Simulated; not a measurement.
Input of a run:

The input input.yaml:

```yaml
crystal:
  lattice:
    - [10.79, 0.0, 0.0]
    - [0.0, 3.82, 0.0]
    - [0.0, 0.0, 4.38]
  atoms:
    - { symbol: Se, position: [0.148, 0.25, 0.503] }
    - { symbol: Se, position: [0.648, 0.25, 0.997] }
    - { symbol: Se, position: [0.352, 0.75, 0.003] }
    - { symbol: Se, position: [0.852, 0.75, 0.497] }
    - { symbol: Ge, position: [0.879, 0.25, 0.106] }
    - { symbol: Ge, position: [0.379, 0.25, 0.394] }
    - { symbol: Ge, position: [0.621, 0.75, 0.606] }
    - { symbol: Ge, position: [0.121, 0.75, 0.894] }
hamiltonian:
  xc: revpbe
  pseudopotentials: { kind: paw }
kpoints:
  mp_grid: { grid: [3, 7, 6] }
  band_path:
    path:
      - [[0.0, 0.0, 0.0], [0.0, 0.5, 0.0], [0.0, 0.5, 0.5], [0.0, 0.0, 0.5], [0.0, 0.0, 0.0], [0.5, 0.0, 0.0], [0.5, 0.5, 0.0], [0.5, 0.5, 0.5], [0.5, 0.0, 0.5], [0.5, 0.0, 0.0]]
      - [[0.0, 0.0, 0.5], [0.5, 0.0, 0.5]]
      - [[0.5, 0.5, 0.0], [0.0, 0.5, 0.0]]
      - [[0.0, 0.5, 0.5], [0.5, 0.5, 0.5]]
    npoints: 10
scf:
  occupations: { method: fermi_dirac, width: 0.05 }
  n_extra_bands: 20
output:
  forces: true
  stress: true
  eigenvalues: true
  fatbands: false
```

Potentials or basis: built-in PAW.

Launch:

```bash
$ dft run input.yaml --threads 4 --pin off --max-ram 11264MiB --backend cpu --events-out ev --progress --plain --runs-dir out
```

(1) Estimate the largest force.

(2) Estimate the band gap along the path.

Answers

(1) 0.265 eV/Å.

(2) 0.68 eV, indirect (least direct gap 0.76 eV).

Caveat: the PAW data sets come from PBE, with cores solved anew for the run's functional, which leaves a small shift of forces and pressure.

Timing: the revPBE band structure behind this (8 atoms in its input) took 23 s of wall time on 4 threads of Intel Xeon at 2.7 GHz, with a peak memory of 1.2 GiB. The host was shared, and the program was a development build.
